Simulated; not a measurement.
A surface is cut from this relaxed crystal of TaRu:

```yaml
crystal:
  lattice:
    - [3.17367, 0.00000, 0.00000]
    - [0.00000, 3.17367, 0.00000]
    - [0.00000, 0.00000, 3.17367]
  atoms:
    - { symbol: Ta, position: [0.50000, 0.50000, 0.50000] }
    - { symbol: Ru, position: [0.00000, 0.00000, 0.00000] }
```

Miller indices refer to the conventional cell of Pm-3m (No. 221), a = 3.174 Å, b = 3.174 Å, c = 3.174 Å, α = 90.00°, β = 90.00°, γ = 90.00°.

The (211) slab of 8 planes, 9.1 Å thick with 15 Å of vacuum as cut; outer planes TaRu (top) and TaRu (bottom).

Level of theory: DFT PBE, scalar-relativistic, plane waves, PAW. Settings: cutoff 420 eV, Γ-centred mesh 8×7×1 on the computed 16-atom cell, Gaussian smearing of 0.10 eV; no spin polarisation. A dipole correction removes the field between periodic images along c.

The work function is left out: read from the slab's Fermi level and from the bulk's it differs by over 0.3 eV, so the slab is too thin for it. The slab's inner planes relax by over 3 % too, so it holds no bulk-like region.

Results for the relaxed slab:

* Surface energy (mean of both faces): 2.05 J/m²

Relaxation lowers the energy by 0.489 J/m² a face; the largest move is 0.252 Å.

```
plane (bottom to top)  atoms  spacing to next, bulk (Å)  relaxed (Å)  change (%)  rumpling (Å)
                    1   TaRu                      1.296        1.056       -18.5         0.035
                    2   TaRu                      1.296        1.352        +4.3         0.185
                    3   TaRu                      1.296        1.259        -2.9         0.109
                    4   TaRu                      1.296        1.380        +6.5         0.042
                    5   TaRu                      1.296        1.259        -2.9         0.042
                    6   TaRu                      1.296        1.352        +4.3         0.109
                    7   TaRu                      1.296        1.056       -18.5         0.185
                    8   TaRu                                                             0.035
```

With no bulk-like middle, the error of these values can't be bounded.

Spin-orbit coupling is left out, which matters for the bands of heavy elements.

γ = (E_slab − N·E_bulk)/2A = 6.325 eV / (2 × 24.67 Å²) = 128.2 meV/Å² = 2.05 J/m², with N = 16 atoms. The cut crosses 8 bonds a cell (neighbours within 10 % of the shortest distances), so each costs 0.79 eV on this count. The top two spacings change in opposite senses (-18.5 and +4.3 %). The top plane, flat in the bulk, buckles with Ta 0.03 Å above Ru.

The strong contraction of the outer spacing, -18.5 %, fits an open surface of a body-centred-type lattice. Its atoms lose several neighbours, and the remaining back-bonds shorten as charge smooths over the corrugated face. Relaxation therefore recovers a sizeable part of the cleavage cost. That cost is high because the d electrons of a group 5 and a group 8 metal together fill mainly bonding states. The cost per bond is only an effective value, since it also absorbs the relaxation and the lost second-neighbour interactions.

The spacings alternate in sign, but the oscillation doesn't die away inward: the central expansion, +6.5 %, exceeds that below the second plane. Overlap of the two surface relaxations is one likely cause. Another may be the lattice itself, as cubic TaRu is a high-temperature phase that distorts martensitically on cooling. The slab may thus be releasing a bulk instability that the cubic reference suppresses, in which case part of the relaxation energy isn't a surface property and the surface energy comes out too low.

Wall time of the runs, where recorded: PBE cell relaxation (2 atoms), 3.2 s; PBE single point (2 runs, 2 to 16 atoms), 2.9 to 46 s each; PBE relaxation (16 atoms), 5.2 min. They ran on 8 threads of Arm Neoverse V1. Launch command: `dft run input.yaml --threads 8 --pin off --max-ram 15360MiB --backend cpu --events-out ev --progress --plain --runs-dir out`. Each time covers all that its run computed. The hosts were shared with other jobs. The program was a development build.
